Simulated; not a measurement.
La2Sn3Pb3 with kpoints.mp_grid.grid, scf.max_iter changed

All numbers are calculated (PBE, no spin polarisation, no spin-orbit coupling; PAW set soft_2, 420 eV, k-mesh 6×6×4), not measured. These are the settings of the reference run.

Cell:

```cif
data_structure
_symmetry_space_group_name_H-M 'P 1'
_symmetry_Int_Tables_number 1
_cell_length_a 4.8946
_cell_length_b 4.9427
_cell_length_c 9.7474
_cell_angle_alpha 90.000
_cell_angle_beta 90.000
_cell_angle_gamma 90.000
_cell_volume 235.82
loop_
_atom_site_label
_atom_site_type_symbol
_atom_site_fract_x
_atom_site_fract_y
_atom_site_fract_z
_atom_site_occupancy
La1 La 0.00000 0.00000 0.24430 1
La2 La 0.00000 0.00000 0.75570 1
Pb1 Pb 0.50000 0.50000 0.24640 1
Pb2 Pb 0.50000 0.50000 0.75360 1
Pb3 Pb 0.00000 0.50000 0.50000 1
Sn1 Sn 0.00000 0.50000 0.00000 1
Sn2 Sn 0.50000 0.00000 0.50000 1
Sn3 Sn 0.50000 0.00000 0.00000 1
```

The reference run of this cell is solved again as a single point with these keys changed:

| key | reference run | changed run |
| --- | --- | --- |
| kpoints.mp_grid.grid | [6, 6, 4] | [0, 6, 4] |
| scf.max_iter | not typed | 100 |

Problem. How far do the results move?

Solution. It is refused before the calculation starts. Message: Error: invalid value for `kpoints.mp_grid.grid`: each dimension must be in 1..=255
